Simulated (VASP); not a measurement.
# AlGaN2 (P3m1) in VASP: a series of runs, part 2 of 2

VASP 6.6.1. Earlier steps stand in the parts before.

### Step 3. Dielectric tensor, LDA

The input, INCAR:

```
SYSTEM = AlGaN2
PREC     = Accurate       ! precision mode
ENCUT    = 520            ! plane-wave cutoff, eV
EDIFF    = 1E-8           ! SCF threshold, eV
ISMEAR   = 0              ! smearing method
SIGMA    = 0.02           ! smearing width, eV
LREAL    = .False.        ! projectors in reciprocal space
LASPH    = .True.         ! aspherical terms in the spheres
NELM     = 100            ! most SCF steps
ALGO     = Normal         ! electronic algorithm
ISIF     = 2              ! what is computed and relaxed
LWAVE    = .False.        ! write WAVECAR
LCHARG   = .False.        ! write CHGCAR
GGA      = CA             ! functional
LEPSILON = .True.         ! dielectric tensor by DFPT
KPAR     = 4
```

The input, KPOINTS:

```
Automatic mesh
0
Gamma
  10 10 6
  0 0 0
```

The input, POSCAR:

```
AlGaN2
1.0
    3.1452826441      0.0000000000      0.0000000000
   -1.5726413220      2.7238946718      0.0000000000
    0.0000000000      0.0000000000      5.0968937300
Ga Al N
1 1 2
Direct
    0.6666666667      0.3333333333      0.4971742100
    0.0000000000      0.0000000000      0.9992637700
    0.0000000000      0.0000000000      0.6281583900
    0.6666666667      0.3333333333      0.1118036400
```

Potentials or basis: VASP PAW LDA potentials, release 64 (Ga_d, Al, N).

The run is started by

```
$ cat potpaw_LDA.64/Ga_d/POTCAR potpaw_LDA.64/Al/POTCAR potpaw_LDA.64/N/POTCAR > POTCAR
$ mpirun -np 4 vasp_std > vasp.out
```

OUTCAR:

```text
SYSTEM = AlGaN2
   PREC = Accurate
   ENCUT = 520
   EDIFF = 1E-8
   ISMEAR = 0
   LREAL = .False.
   LASPH = .True.
   NELM = 100
   ISIF = 2
   GGA = CA
   LEPSILON = .True.

 ion  position               nearest neighbor table
   1  0.667  0.333  0.497-   3 1.93   3 1.93   3 1.93   4 1.96   2 3.12   2 3.12   2 3.12   2 3.14
                             2 3.14   2 3.14
   2  0.000  0.000  0.999-   3 1.89   4 1.90   4 1.90   4 1.90   1 3.12   1 3.12   1 3.12   1 3.14
                             1 3.14   1 3.14
   3  0.000  0.000  0.628-   2 1.89   1 1.93   1 1.93   1 1.93
   4  0.667  0.333  0.112-   2 1.90   2 1.90   2 1.90   1 1.96

  LATTYP: Found a hexagonal cell.
 ALAT       =     3.1452826441
 C/A-ratio  =     1.6204883016

  Lattice vectors:

 A1 = (   3.1452826441,   0.0000000000,   0.0000000000)
 A2 = (  -1.5726413220,   2.7238946718,   0.0000000000)
 A3 = (   0.0000000000,   0.0000000000,   5.0968937300)

Analysis of symmetry for initial positions (statically):
=====================================================================
 Subroutine PRICEL returns:
 Original cell was already a primitive cell.

 Routine SETGRP: Setting up the symmetry group for a
 hexagonal supercell.

 Subroutine GETGRP returns: Found  6 space group operations
 (whereof  6 operations were pure point group operations)
 out of a pool of 24 trial point group operations.

The static configuration has the point symmetry C_3v.

Analysis of symmetry for dynamics (positions and initial velocities):
=====================================================================
 Subroutine PRICEL returns:
 Original cell was already a primitive cell.

 Routine SETGRP: Setting up the symmetry group for a
 hexagonal supercell.

 Subroutine GETGRP returns: Found  6 space group operations
 (whereof  6 operations were pure point group operations)
 out of a pool of 24 trial point group operations.

The dynamic configuration has the point symmetry C_3v.

 Subroutine INISYM returns: Found  6 space group operations
 (whereof  6 operations are pure point group operations),
 and found     1 'primitive' translations

----------------------------------------------------------------------------------------

                                     Primitive cell

  volume of cell :      43.6672

  direct lattice vectors                    reciprocal lattice vectors
     3.145282644  0.000000000  0.000000000     0.317936451  0.183560695  0.000000000
    -1.572641322  2.723894672  0.000000000     0.000000000  0.367121391  0.000000000
     0.000000000  0.000000000  5.096893730     0.000000000  0.000000000  0.196197930

  length of vectors
[... 614 lines left out ...]

 [... further k-points ...]

  FORCE on cell =-STRESS in cart. coord.  units (eV):
  Direction    XX          YY          ZZ          XY          YZ          ZX
  --------------------------------------------------------------------------------------
  -------------------------------------------------------------------------------------
  Total       -1.1632907     -1.1632907     -1.1053081     -0.0000000     -0.0000000     -0.0000000
  in kB      -42.6818523    -42.6818523    -40.5544349     -0.0000000     -0.0000000     -0.0000000
  external PRESSURE =     -41.9727131 kB  Pullay stress =       0.0000000 kB

 VOLUME and BASIS-vectors are now :
 -----------------------------------------------------------------------------
  energy-cutoff  :      520.00
  volume of cell :       43.67
      direct lattice vectors                 reciprocal lattice vectors
     3.145282644  0.000000000  0.000000000     0.317936451  0.183560695  0.000000000
    -1.572641322  2.723894672  0.000000000     0.000000000  0.367121391  0.000000000
     0.000000000  0.000000000  5.096893730     0.000000000  0.000000000  0.196197930

 POSITION                                       TOTAL-FORCE (eV/Angst)
 -----------------------------------------------------------------------------------
      1.57264      0.90796      2.53404        -0.000000     -0.000000      0.011120
      0.00000      0.00000      5.09314         0.000000     -0.000000      0.023682
      0.00000      0.00000      3.20166         0.000000     -0.000000     -0.153571
      1.57264      0.90796      0.56985         0.000000      0.000000      0.118769
 -----------------------------------------------------------------------------------
    total drift:                                0.000001      0.000000      0.001073

  FREE ENERGIE OF THE ION-ELECTRON SYSTEM (eV)
  ---------------------------------------------------
  free  energy   TOTEN  =       -30.3323501149 eV

  energy  without entropy=      -30.3323501149  energy(sigma->0) =      -30.33235011

 HEAD OF MICROSCOPIC STATIC DIELECTRIC TENSOR (INDEPENDENT PARTICLE, excluding Hartree and local field effects)
 ------------------------------------------------------
           5.253224     0.000000     0.000000
           0.000000     5.253224    -0.000000
           0.000000    -0.000000     5.456325
 ------------------------------------------------------

 Free energy of the ion-electron system (eV)
  ---------------------------------------------------
  ---------------------------------------------------
  free energy    TOTEN  =        -0.51610574 eV

  energy without entropy =       -0.51610574

------------------------ aborting loop because EDIFF is reached ----------------------------------------

--------------------------------------- Ionic step        2  -------------------------------------------

------------------------ aborting loop because EDIFF is reached ----------------------------------------

--------------------------------------- Ionic step        3  -------------------------------------------

 Free energy of the ion-electron system (eV)
  ---------------------------------------------------
  ---------------------------------------------------
  free energy    TOTEN  =        -0.53619055 eV

  energy without entropy =       -0.53619055

------------------------ aborting loop because EDIFF is reached ----------------------------------------

 PIEZOELECTRIC TENSOR FIELD DIRECTION 3  (e Angst)
 -----------------------------------------------------------------------------
    -1.08943 -0.00000  0.00000           ( -0.07416 -0.00000  0.00000)
    -0.00000 -1.08943  0.00000           ( -0.00000 -0.07416  0.00000)
    -0.00000  0.00000  1.97797           (  0.00000  0.00000  0.12394)

 PIEZOELECTRIC TENSOR FIELD DIRECTION 3  (C/m^2)
 -----------------------------------------------------------------------------
    -0.39972 -0.00000  0.00000
    -0.00000 -0.39972  0.00000
    -0.00000  0.00000  0.72573

 MACROSCOPIC STATIC DIELECTRIC TENSOR (including local field effects in DFT)
 ------------------------------------------------------
           5.026496     0.000000    -0.000000
           0.000000     5.026496    -0.000000
           0.000000     0.000000     5.190755
 ------------------------------------------------------

 PIEZOELECTRIC TENSOR (including local field effects)  for field in x, y, z        (e  Angst)
          XX          YY          ZZ          XY          YZ          ZX
  --------------------------------------------------------------------------------
  x     0.00000    -0.00000    -0.00000     0.39860    -0.00000    -1.26617
  y     0.39860    -0.39860     0.00000    -0.00000    -1.26617    -0.00000
  z    -1.08943    -1.08943     1.97797    -0.00000     0.00000    -0.00000

 PIEZOELECTRIC TENSOR (including local field effects)  for field in x, y, z        (C/m^2)
          XX          YY          ZZ          XY          YZ          ZX
  --------------------------------------------------------------------------------
  x     0.00000    -0.00000    -0.00000     0.14625    -0.00000    -0.46456
  y     0.14625    -0.14625     0.00000    -0.00000    -0.46456    -0.00000
  z    -0.39972    -0.39972     0.72573    -0.00000     0.00000    -0.00000

 BORN EFFECTIVE CHARGES (including local field effects) (in |e|, cummulative output)
 ---------------------------------------------------------------------------------
 ion    1
    1     2.59545     0.00000    -0.00000
    2     0.00000     2.59545    -0.00000
    3     0.00000    -0.00000     2.57608
 ion    2
    1     2.49750     0.00000    -0.00000
    2     0.00000     2.49750    -0.00000
    3     0.00000     0.00000     2.80244
 ion    3
    1    -2.63496    -0.00000    -0.00000
    2    -0.00000    -2.63496    -0.00000
    3     0.00000     0.00000    -2.67373
 ion    4
    1    -2.45798    -0.00000     0.00000
    2    -0.00000    -2.45798     0.00000
    3    -0.00000    -0.00000    -2.70479
```

It took 3.3 min on 4 MPI ranks of Intel Xeon Platinum 8259CL at 2.50GHz (Skylake/Cascade Lake), shared host; peak memory 0.58 GiB.

Results:

```yaml
Band_gap_on_the_k_mesh: 2.90 eV, direct
Electronic_dielectric_tensor_diagonal: 5.03, 5.03, 5.19
Born_charges_mean_of_the_diagonal: Ga +2.59; Al +2.60; N -2.65, -2.54 e
```

Electronic dielectric tensor:
```
5.03 0.00 0.00
0.00 5.03 0.00
0.00 0.00 5.19
```

Born effective charge tensors (e):
atom 1, Ga
```
2.60 0.00 0.00
0.00 2.60 0.00
0.00 0.00 2.58
```
atom 2, Al
```
2.50 0.00 0.00
0.00 2.50 0.00
0.00 0.00 2.80
```
atom 3, N
```
-2.63  0.00  0.00
 0.00 -2.63  0.00
 0.00  0.00 -2.67
```
atom 4, N
```
-2.46  0.00  0.00
 0.00 -2.46  0.00
 0.00  0.00 -2.70
```

### Step 4. G0W0 quasiparticle levels, LDA

POSCAR is that of step 3.

The input, INCAR.step1:

```
SYSTEM = AlGaN2
PREC = Accurate ; ENCUT = 500
EDIFF = 1E-8 ; ISMEAR = 0
SIGMA = 0.01 ; LREAL = .False.
LASPH = .True. ; NELM = 80
ALGO = Fast ; LWAVE = .True.
LCHARG = .False. ; KPAR = 4
```

The input, INCAR.step2:

```
SYSTEM = AlGaN2
PREC = Accurate ; ENCUT = 500
EDIFF = 1E-8 ; ISMEAR = 0
SIGMA = 0.01 ; LREAL = .False.
LASPH = .True. ; NELM = 1
ALGO = Exact ; LWAVE = .True.
LCHARG = .False. ; NBANDS = 293
LOPTICS = .True. ; ISTART = 1
KPAR = 4
```

The input, INCAR.step3:

```
SYSTEM = AlGaN2
PREC = Accurate ; ENCUT = 500
EDIFF = 1E-8 ; ISMEAR = 0
SIGMA = 0.01 ; LREAL = .False.
LASPH = .True. ; ALGO = EVGW0
LWAVE = .False. ; LCHARG = .False.
NELMGW = 1 ; NBANDS = 293
ENCUTGW = 200 ; NOMEGA = 50
PRECFOCK = Fast ; ISTART = 1
NBANDSGW = 21 ; KPAR = 4
```

The input, KPOINTS:

```
Automatic mesh
0
Gamma
  6 6 4
  0 0 0
```

Potentials or basis: VASP PAW LDA potentials, release 64 (Ga_d_GW, Al_GW, N_GW).

The run is started by

```
$ cat potpaw_LDA.64/Ga_d_GW/POTCAR potpaw_LDA.64/Al_GW/POTCAR potpaw_LDA.64/N_GW/POTCAR > POTCAR
$ cp INCAR.step1 INCAR
$ mpirun -np 4 vasp_std > vasp.out
$ cp INCAR.step2 INCAR
$ mpirun -np 4 vasp_std > vasp.out
$ cp INCAR.step3 INCAR
$ mpirun -np 4 vasp_std > vasp.out
```

OUTCAR:

```text
SYSTEM = AlGaN2
   PREC = Accurate
   ENCUT = 500
   EDIFF = 1E-8
   ISMEAR = 0
   LREAL = .False.
   LASPH = .True.
   NELMGW = 1
   ENCUTGW = 200
   PRECFOCK = Fast
   ISTART = 1

 ion  position               nearest neighbor table
   1  0.667  0.333  0.497-   3 1.93   3 1.93   3 1.93   4 1.96
   2  0.000  0.000  0.999-   3 1.89   4 1.90   4 1.90   4 1.90
   3  0.000  0.000  0.628-   2 1.89   1 1.93   1 1.93   1 1.93
   4  0.667  0.333  0.112-   2 1.90   2 1.90   2 1.90   1 1.96

  LATTYP: Found a hexagonal cell.
 ALAT       =     3.1452826441
 C/A-ratio  =     1.6204883016

  Lattice vectors:

 A1 = (   3.1452826441,   0.0000000000,   0.0000000000)
 A2 = (  -1.5726413220,   2.7238946718,   0.0000000000)
 A3 = (   0.0000000000,   0.0000000000,   5.0968937300)

Analysis of symmetry for initial positions (statically):
=====================================================================
 Subroutine PRICEL returns:
 Original cell was already a primitive cell.

 Routine SETGRP: Setting up the symmetry group for a
 hexagonal supercell.

 Subroutine GETGRP returns: Found  6 space group operations
 (whereof  6 operations were pure point group operations)
 out of a pool of 24 trial point group operations.

[... 138 lines left out ...]
  volume/ion in A,a.u.               =      10.92        73.67
  Fermi-wavevector in a.u.,A,eV,Ry     =   1.377254  2.602633 25.807925  1.896829
  Thomas-Fermi vector in A             =   2.502424
   LORBIT       =      0    0 simple, 1 ext, 2 COOP (PROOUT), +10 PAW based schemes
   GGA     = CA    functional components
   LHFCALC =     T    Hartree Fock is set to
   PRECFOCK=fast      Normal, Fast or Accurate (Low or Medium for compatibility)
   ENCUT4O =  -1.0   cutoff for four orbital integrals eV
   NKREDX  =     1    reduce k-point grid by
   NKREDY  =     1    reduce k-point grid by
   NKREDZ  =     1    reduce k-point grid by
   AEXX    =    1.0000 exact exchange contribution
   HFSCREEN=    0.0000 screening length (either q_TF or 0.3 A-1)
   HFSCREENC=   0.0000 screening length for correlation (either q_TF or 0.3 A-1)
   ENCUTFOCK=  -1.0 apply spherical cutoff to Coloumb kernel
   IVDW    =     0    specifies the selected vdW correction
   LEPSILON=     F    determine dielectric tensor
   LRPA    =     F    only Hartree local field effects (RPA)
   LRPAFORCE           =     F    calculate RPA forces
   ENCUTGW             = 200.0    cutoff for response function in eV
   ENCUTGWSOFT         = 160.0    soft cutoff for Coulomb kernel in GW response function in eV
   ENCUTLF             =  -1.0    cutoff for local field effects
   NELMGW              =     1    number of iterations in solving QP/BSE equation
   NELMHF              =     1    number of iterations in the inner HF iteration
   NKREDLFX            =     1    NKREDLFY  =   1   NKREDLFZ  =   1
 non-spin polarized calculation
 Gauss-broadening in eV      SIGMA  =   0.01
  energy-cutoff  :      500.00
  volume of cell :       43.67
 maximum number of plane-waves:      1128
 NGX is ok and might be reduce to    24
  NGX = 14; NGY = 14; NGZ = 24
   NGX = 11   NGY = 11   NGZ = 19
 maximum number of plane-waves:       300

 QP shifts <psi_nk| G(iteration)W_0 |psi_nk>: iteration 1
 for sc-GW calculations column KS-energies equals QP-energies in previous step
 and V_xc(KS)=  KS-energies - (<T + V_ion + V_H > + <T+V_H+V_ion>^1  + <V_x>^1)

 k-point   1 :       0.0000    0.0000    0.0000
  band No.  KS-energies  QP-energies   sigma(KS)   V_xc(KS)     V^pw_x(r,r')   Z            occupation Imag(sigma)

      1     -10.5254     -11.8667     -16.7616     -14.7968     -24.5063       0.6827       2.0000       1.0689
      2      -9.3261     -11.3650     -21.4760     -18.6241     -30.0331       0.7149       2.0000       0.5991
      3      -8.3177     -11.0191     -25.3915     -21.7192     -34.8378       0.7356       2.0000       0.1877
      4      -8.3177     -11.0191     -25.3915     -21.7192     -34.8378       0.7356       2.0000       0.1877
      5      -8.0496     -10.8478     -25.7313     -21.9678     -35.1544       0.7435       2.0000       0.1389
      6      -8.0496     -10.8478     -25.7313     -21.9678     -35.1544       0.7435       2.0000       0.1389
[... 588 lines left out ...]
     20      17.8757      18.8422      -9.4884     -10.7098      -4.0976       0.7913       0.0000      -0.1739
     21      19.5312      20.3972      -9.9429     -11.0360      -4.4210       0.7922       0.0000      -0.2439
```

OUTCAR.step2:

```text
SYSTEM = AlGaN2
   PREC = Accurate
   ENCUT = 500
   EDIFF = 1E-8
   ISMEAR = 0
[... 1235 lines left out ...]
     0.00000     5.42896     5.42896     5.52853     0.00000    -0.00000    -0.00000
     2.45021     6.36285     6.36285     6.46263     0.00000    -0.00000    -0.00000
     4.90042     8.30501     8.30501     7.08804     0.00000    -0.00000    -0.00000
     7.35063     5.71761     5.71761     2.18739     0.00000     0.00000     0.00000
     9.80084     1.72819     1.72819     2.02863     0.00000     0.00000     0.00000
    12.25105    -2.20661    -2.20661    -2.38668    -0.00000    -0.00000     0.00000
[... 92 lines left out ...]
   240.12053     0.98701     0.98701     0.98703    -0.00000     0.00000     0.00000
   242.57074     0.98731     0.98731     0.98733    -0.00000     0.00000     0.00000
```

Wall time 20 min (4 MPI ranks of Intel Xeon Platinum 8488C (Sapphire Rapids), shared host); peak memory 1.4 GiB.

Results:

- Band gap on the k mesh, mean-field level: 2.90 eV, direct
- Quasiparticle gap: 4.35 eV
- Least direct quasiparticle gap: 4.35 eV

Caveat: the cutoff is under 1.25 times the usual one of these potentials, so pressure, stress and relaxed cells hold a basis-set (Pulay) error; bands, screening cutoff and mesh are small and nothing is extrapolated, so the quasiparticle values aren't converged.
